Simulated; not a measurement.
# CoTePb2O6: two electronic states of one cell

Aim: solve CoTePb2O6 (a database entry, slightly rescaled) from each of its saved states, at one geometry and mesh, and see which is lowest and how they differ.

Computed, not measured: unnamed code, DFT, PBE, plane waves, PAW.

**1. Geometry**

It takes space group I4/mmm (No. 139, tetragonal). The conventional cell has a = 5.665 Å, b = 5.665 Å, c = 8.009 Å, α = 90.00°, β = 90.00°, γ = 90.00°. Around Pb (site symmetry -4m2) lie 12 O at 2.83 Å. Around Co (site symmetry 4/mmm) lie 6 O at 2.08 to 2.09 Å. Te (site symmetry 4/mmm) is surrounded by 6 O at 1.91 to 1.93 Å. Around O (site symmetry m2m) lie 1 Te at 1.91 Å and 1 Co at 2.09 Å. Around O (site symmetry 4mm) lie 1 Te at 1.93 Å and 1 Co at 2.08 Å.

The coordinates stand in the input below.

The states: A, Co3 up (collinear spin); B, no atom with a moment over 0.3 μB (no spin polarisation). Each run reads its own saved solution as saved_state.

**2. Run from state A**

The input, input.yaml:

```yaml
crystal:
  lattice:
    - [-2.83248232, 2.83248232, 4.0045319]
    - [2.83248232, -2.83248232, 4.0045319]
    - [2.83248232, 2.83248232, -4.0045319]
  atoms:
    - { symbol: Pb, position: [0.25, 0.75, 0.5] }
    - { symbol: Pb, position: [0.75, 0.25, 0.5] }
    - { symbol: Co, position: [0.0, 0.0, 0.0], spin: 3.0 }
    - { symbol: Te, position: [0.5, 0.5, 0.0] }
    - { symbol: O, position: [0.26145, 0.26145, 0.5229] }
    - { symbol: O, position: [0.26145, 0.73855, 0.0] }
    - { symbol: O, position: [0.73855, 0.73855, 0.4771] }
    - { symbol: O, position: [0.73855, 0.26145, 0.0] }
    - { symbol: O, position: [0.2596, 0.2596, 0.0] }
    - { symbol: O, position: [0.7404, 0.7404, 0.0] }
  symmetry: { detect: false, time_reversal: true }
kpoints:
  mp_grid: { grid: [5, 5, 5], shift: [0, 0, 0] }
  band_path:
    path:
      - [0.0, 0.0, 0.0]
      - [0.0, 0.0, 0.5]
      - [0.25, 0.25, 0.25]
      - [0.0, 0.5, 0.0]
      - [0.0, 0.0, 0.0]
      - [0.5, 0.5, -0.5]
      - [0.37507511, 0.62492489, -0.37507511]
      - [-0.37507511, 0.37507511, 0.37507511]
      - [0.0, 0.0, 0.0]
      - [0.0, 0.0, 0.5]
      - [-0.25015023, 0.25015023, 0.5]
    npoints: 7
magnetization:
  spin_polarized: true
scf:
  occupations: { method: tetrahedron }
  lower_state_search: "off"
  max_iter: 200
hamiltonian:
  pseudopotentials: { kind: paw }
  xc: pbe
basis:
  ecutwfc: 420
  fft_grid_basis: typed
output:
  forces: true
  stress: true
  eigenvalues: true
  bader: true
  populations: true
  elf: true
  write_potential: true
  volumetric_format: npy
  dos:
    e_range: [-12, 8]
    de: 0.05
    projected: { site_lists: { Co: [Co], O: [O], Pb: [Pb], Te: [Te] } }
checkpoint:
  read: saved_state
```

Run with:

```bash
$ dft run input.yaml --threads 2 --pin off --max-ram 5120MiB --backend cpu --events-out ev --progress --plain --runs-dir out
```

The program printed (excerpt; [...] marks lines left out):

```text
Warning: output.forces, output.stress, relax.cell or npt_langevin: where a Kohn–Sham band that disperses or a degenerate level is filled in part under the method tetrahedron, the forces or the stress that this run publishes need not agree with its energy (scf.occupations.method in the [...]
Warning: checkpoint.read: basis.xc_grid differs: saved 1, current 2 (points along each axis for each point of the dense box; where the key is left out runs that use forces, runs that use the stress, dielectric runs by a finite field, finite-displacement phonons, runs of [...]
Warning: RAYON_NUM_THREADS=2 ignored (pool sized by the plan → 2); use --threads N
band count auto-derived: 61 (N_el = 97.0; filled up to band 49; 60 by the electrons, moments and atoms)
[...]
Pseudopotentials: kind: paw
Pseudopotential: Pb, paw, valence charge 14, recommended cutoff 420 eV (normal), Pb.paw
Pseudopotential: Co, paw, valence charge 17, recommended cutoff 420 eV (normal), Co.paw
Pseudopotential: Te, paw, valence charge 16, recommended cutoff 420 eV (normal), Te.paw
Pseudopotential: O, paw, valence charge 6, recommended cutoff 420 eV (normal), O.paw
Functional definition: PBE
[...]
Crystal: 10 atoms, lattice volume = 128.513 Å³
Basis set: ecut = 420 eV, 2565 PW (Γ), exchange–correlation on 80×80×80 points (8 copies of the dense FFT grid, shifted against one another)
Bands: 61, of which v1, the nominal top of the filled ones, is band 49 counted from 1 (48 counted from 0)
Symmetry: 1 space group operations
k-points: 63 of 125 (time reversal used)
[...]
Starting moments: Σ|m| = 3 μB on 1 of 10 sites; this step starts from the density that it was given
[...]
Free energy (F): -39317.885575 eV
[...]
E sigma→0 (E₀):  -39317.885575 eV
Fermi energy:    12.047800 eV
[...]
--- Forces (eV/Å), atoms counted from 1 ---
  atom   1  Pb     0.00000134    -0.00926440    -0.00697229
  atom   2  Pb    -0.00000134     0.00926440     0.00697228
  atom   3  Co     0.00000002    -0.00000001     0.00000000
  atom   4  Te    -0.00000002    -0.00000000    -0.00000003
  atom   5  O     -0.68243382    -0.64551066     0.02626412
  atom   6  O      0.68249816    -0.64557066     0.02624083
  atom   7  O      0.68243384     0.64551070    -0.02626416
  atom   8  O     -0.68249815     0.64557062    -0.02624086
[...]
--- Stress (GPa, compression-positive) ---
        6.214092       0.000403      -0.000053
        0.000612       6.322794       0.075930
       -0.000048       0.075719       5.284112
  P = ⅓ Tr σ = 5.9403 GPa (59.403 kbar)
--- Band table (eV; the first three rows and the last of 126) ---
[...]
--- Löwdin populations: 10 sites ---
  site symbol       q [e]    m [muB]
     0     Pb     13.0733    -0.0025
     1     Pb     13.0733    -0.0025
     2     Co     15.7380     2.5743
     3     Te     13.2829     0.0443
     4      O      6.8789     0.0621
     5      O      6.8789     0.0621
     6      O      6.8789     0.0621
     7      O      6.8789     0.0621
     8      O      6.8792     0.0650
     9      O      6.8792     0.0650
  spilling = 0.005757 (of n_electrons = 97.000000)
--- Bader charges: 10 sites ---
  site symbol  charge [e]  shift [e]    m [muB]
     0     Pb      1.3978     0.0000    -0.0030
     1     Pb      1.3978     0.0000    -0.0030
     2     Co      1.3776     0.0024     2.6026
     3     Te      3.2982     0.0229     0.0521
     4      O     -1.2455     0.0035     0.0577
     5      O     -1.2455     0.0035     0.0577
     6      O     -1.2455     0.0035     0.0577
     7      O     -1.2455     0.0035     0.0577
     8      O     -1.2447     0.0032     0.0602
     9      O     -1.2447     0.0032     0.0602
  estimated error of the sums over rays = 4.0e-4 e
```

Wall time 54 s (2 threads of AMD EPYC 9R45 (Zen 5), shared host); peak memory 1.1 GiB.

**3. State A: levels and charges**

States per cell by energy window, from dos.tsv and pdos.tsv (tetrahedra; eV from the Fermi level):

```tsv
from	to	total	up	down	Co d	O p	Pb s	Pb p
-8.0	-7.0	3.89	2.55	1.34	0.18	2.34	0.40	0.07
-7.0	-6.0	2.43	0.60	1.82	0.10	1.62	0.07	0.03
-6.0	-5.0	3.07	1.77	1.30	0.24	2.20	0.01	0.49
-5.0	-4.0	6.18	3.40	2.79	0.79	4.50	0.10	0.58
-4.0	-3.0	7.53	3.70	3.82	0.96	5.76	0.25	0.34
-3.0	-2.0	9.91	5.13	4.76	0.88	8.07	0.55	0.15
-2.0	-1.0	5.81	4.49	1.32	2.12	3.34	0.13	0.06
-1.0	0.0	2.45	0.48	1.96	1.91	0.45	0.00	0.02
0.0	1.0	1.58	0.00	1.58	1.28	0.17	0.00	0.01
1.0	2.0	1.70	0.21	1.49	1.01	0.26	0.01	0.12
2.0	3.0	2.21	1.05	1.15	0.18	0.40	0.03	1.16
3.0	4.0	4.55	2.36	2.19	0.11	1.10	0.02	2.61
```

On the mesh the valence top lies at 0.00 eV and the conduction bottom at 0.31 eV on this scale.

By element, from the tables in the log (a charge is positive for electrons lost): Löwdin charges also hold the electrons that the projection spills.

```tsv
element	atoms	Bader charge (e)	Bader volume (Å³)	Löwdin charge (e)	Bader moment, size (μB)
Pb	2	+1.40	19.6	+0.93	0.00
Co	1	+1.38	8.9	+1.26	2.60
Te	1	+3.30	8.3	+2.72	0.05
O	6	-1.25 to -1.24	12.0	-0.88	0.06
```

The Löwdin projection spills 0.6 % of the electrons and depends on the orbitals chosen; where it disagrees with Bader's partition, neither is an observable.

The main site moments: Co3 up.

**4. Run from state B**

Edit input.yaml of step 2 so:

```diff
@@ -8,3 +8,3 @@
     - { symbol: Pb, position: [0.75, 0.25, 0.5] }
-    - { symbol: Co, position: [0.0, 0.0, 0.0], spin: 3.0 }
+    - { symbol: Co, position: [0.0, 0.0, 0.0] }
     - { symbol: Te, position: [0.5, 0.5, 0.0] }
@@ -16,21 +16,6 @@
     - { symbol: O, position: [0.7404, 0.7404, 0.0] }
-  symmetry: { detect: false, time_reversal: true }
 kpoints:
   mp_grid: { grid: [5, 5, 5], shift: [0, 0, 0] }
-  band_path:
-    path:
-      - [0.0, 0.0, 0.0]
-      - [0.0, 0.0, 0.5]
-      - [0.25, 0.25, 0.25]
-      - [0.0, 0.5, 0.0]
-      - [0.0, 0.0, 0.0]
-      - [0.5, 0.5, -0.5]
-      - [0.37507511, 0.62492489, -0.37507511]
-      - [-0.37507511, 0.37507511, 0.37507511]
-      - [0.0, 0.0, 0.0]
-      - [0.0, 0.0, 0.5]
-      - [-0.25015023, 0.25015023, 0.5]
-    npoints: 7
 magnetization:
-  spin_polarized: true
+  spin_polarized: false
 scf:
```

Run with:

```bash
$ dft run input.yaml --threads 2 --pin off --max-ram 5120MiB --backend cpu --events-out ev --progress --plain --runs-dir out
```

The program printed (excerpt; [...] marks lines left out):

```text
Warning: output.forces, output.stress, relax.cell or npt_langevin: where a Kohn–Sham band that disperses or a degenerate level is filled in part under the method tetrahedron, the forces or the stress that this run publishes need not agree with its energy (scf.occupations.method in the [...]
Warning: checkpoint.read: basis.xc_grid differs: saved 1, current 2 (points along each axis for each point of the dense box; where the key is left out runs that use forces, runs that use the stress, dielectric runs by a finite field, finite-displacement phonons, runs of [...]
Warning: RAYON_NUM_THREADS=2 ignored (pool sized by the plan → 2); use --threads N
band count auto-derived: 60 (N_el = 97.0; filled up to band 49; 59 by the electrons, moments and atoms)
[...]
Pseudopotentials: kind: paw
Pseudopotential: Pb, paw, valence charge 14, recommended cutoff 420 eV (normal), Pb.paw
Pseudopotential: Co, paw, valence charge 17, recommended cutoff 420 eV (normal), Co.paw
Pseudopotential: Te, paw, valence charge 16, recommended cutoff 420 eV (normal), Te.paw
Pseudopotential: O, paw, valence charge 6, recommended cutoff 420 eV (normal), O.paw
Functional definition: PBE
[...]
  atom   5  O     -1.32511725    -1.32511725     0.00000000
  atom   6  O      1.32511725    -1.32511725     0.00000000
  atom   7  O      1.32511725     1.32511725     0.00000000
  atom   8  O     -1.32511725     1.32511725     0.00000000
[...]
--- Stress (GPa, compression-positive) ---
        3.404883       0.000000       0.000000
        0.000000       3.404883       0.000000
        0.000000      -0.000000       2.500153
  P = ⅓ Tr σ = 3.1033 GPa (31.033 kbar)
--- Band table (eV; the first three rows and the last of 18) ---
[...]
--- Löwdin populations: 10 sites ---
  site symbol       q [e]
     0     Pb     13.0579
     1     Pb     13.0579
     2     Co     15.9416
     3     Te     13.3069
     4      O      6.8486
     5      O      6.8486
     6      O      6.8486
     7      O      6.8486
     8      O      6.8486
     9      O      6.8486
  spilling = 0.005609 (of n_electrons = 97.000000)
--- Bader charges: 10 sites ---
  site symbol  charge [e]  shift [e]
     0     Pb      1.4054     0.0000
     1     Pb      1.4054     0.0000
     2     Co      1.2517     0.0028
     3     Te      3.2621     0.0218
     4      O     -1.2210     0.0033
     5      O     -1.2210     0.0033
     6      O     -1.2210     0.0033
     7      O     -1.2210     0.0033
     8      O     -1.2203     0.0030
     9      O     -1.2203     0.0030
  estimated error of the sums over rays = 4.2e-4 e
```

Run time: 22 s. Hardware: 2 threads of AMD EPYC 9R45 (Zen 5), shared host; peak memory 0.59 GiB.

**5. State B: levels and charges**

States per cell by energy window, from dos.tsv and pdos.tsv (tetrahedra; eV from the Fermi level):

```tsv
from	to	total	Co d	O p	Pb s	Pb p
-8.0	-7.0	2.79	0.03	1.57	0.52	0.06
-7.0	-6.0	3.83	0.18	2.51	0.13	0.05
-6.0	-5.0	1.91	0.07	1.39	0.01	0.37
-5.0	-4.0	6.26	0.46	4.84	0.08	0.64
-4.0	-3.0	7.07	0.50	5.76	0.21	0.39
-3.0	-2.0	9.58	0.41	8.21	0.57	0.15
-2.0	-1.0	3.18	0.03	2.94	0.15	0.02
-1.0	0.0	6.90	5.67	0.97	0.02	0.05
0.0	1.0	3.08	2.27	0.56	0.00	0.02
1.0	2.0	0.16	0.01	0.05	0.00	0.00
2.0	3.0	1.93	0.04	0.38	0.03	1.02
3.0	4.0	4.37	0.09	1.04	0.03	2.50
4.0	5.0	5.99	0.04	1.08	0.01	4.50
```

Gathered by element (positive charge: electrons given up): Löwdin charges also hold the electrons that the projection spills.

```tsv
element	atoms	Bader charge (e)	Bader volume (Å³)	Löwdin charge (e)
Pb	2	+1.41	19.6	+0.94
Co	1	+1.25	9.3	+1.06
Te	1	+3.26	8.4	+2.69
O	6	-1.22	11.9 to 12.0	-0.85
```

Löwdin charges rest on a small set of atomic orbitals that misses 0.6 % of the electrons, so they need not add up to the cell's charge and can differ from Bader's even in sign.

**6. Comparison**

```tsv
state	free energy (meV/atom)	largest site moment (μB)	size of the net moment (μB/cell)	gap (eV)	pressure (GPa)	largest force (eV/Å)	SCF cycles
A	0.0	2.48	3.00	0.24	5.9	0.94	11
B	79.1	–	–	metal	3.1	1.87	8
```

What this shows: State A lies lowest, 79.1 meV per atom under state B. They differ in kind: A is gapped, B is a metal. The atoms are far from rest (forces to 1.9 eV/Å), so order and character hold for this geometry alone. At the same volume their pressures differ by 2.8 GPa, the state with the larger moments having the higher pressure, so it wants the larger volume. Not all runs allow spin: where it is off, the gap in energy is mostly the cost of forbidding moments, not two ends of one search.

Keep in mind: an odd count of electrons without spin polarisation forces a partly filled band; a 3d oxide or halide that comes out metallic without a U or exact exchange, which may be an insulator in nature; empty levels are not fully converged; gaps of Fe, Co and Ni magnets can come out low on these datasets; forces and stress under tetrahedra may miss the slope of the energy; the k mesh is coarse for a cell without a gap.
